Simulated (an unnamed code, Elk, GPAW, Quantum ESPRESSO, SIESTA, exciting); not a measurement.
# TiPd: programs and potentials compared

```
Pd Ti
1.0
     3.18000    0.00000    0.00000
     0.00000    3.18000    0.00000
     0.00000    0.00000    3.18000
Pd Ti
1 1
Cartesian
  0.0000 0.0000 0.0000
  1.5900 1.5900 1.5900
```

Alike in all runs: task equation of state; functional PBEsol; k mesh 8 × 8 × 8; occupations fermi-dirac, width 0.05 eV; no spin polarisation; no spin-orbit coupling.

| program and potentials | plane-wave cutoff (eV) | notes | equilibrium volume (Å³/atom) | bulk modulus (GPa) |
| --- | --- | --- | --- | --- |
| SIESTA, files PseudoDojo sr-pbesol-0.4.1-standard, DZP (energy shift 0.003 Ry; two zetas on semicore shells) | - | atomic basis | 15.40 | 175.6 |
| exciting, all-electron LAPW+lo, shipped species files, valence relativity iora* | - | - | 15.39 | 163.0 |
| GPAW, PAW data sets generated for this functional | 600 | - | 15.44 | 170.4 |
| Elk, all-electron APW+lo, large basis | - | - | 15.38 | 170.5 |
| Quantum ESPRESSO, GBRV 1.5 PBEsol | 612 | - | 15.39 | 170.9 |
| unnamed code, all-electron LAPW, scalar-relativistic | - | - | 15.38 | 170.6 |

The equilibrium volume spans 15.38 (unnamed code, all-electron LAPW, scalar-relativistic) to 15.44 Å³/atom (GPAW, PAW data sets generated for this functional), with all-electron results at 15.38 to 15.39. The bulk modulus spans 163.0 (exciting, all-electron LAPW+lo, shipped species files, valence relativity iora*) to 175.6 GPa (SIESTA, files PseudoDojo sr-pbesol-0.4.1-standard, DZP (energy shift 0.003 Ry; two zetas on semicore shells)), with all-electron results at 163.0 to 170.6. The bulk modulus of exciting, all-electron LAPW+lo, shipped species files, valence relativity iora* lies far from the others; the cause wasn't traced. Rows in atomic bases carry the error of their basis and grid, which can be large. For a metal such a mesh isn't converged, which the comparison doesn't need.

The functional is the same throughout but for its coding, so the spread measures potentials, basis and numerics; runs on potential files found faulty are left out.

Wall-clock times with 2 atoms in the input: PBEsol equation of state in the unnamed code, 2.4 min on one thread. The hosts were shared, so the times are rough. The unnamed code was a development build. The version of Quantum ESPRESSO was 7.5.
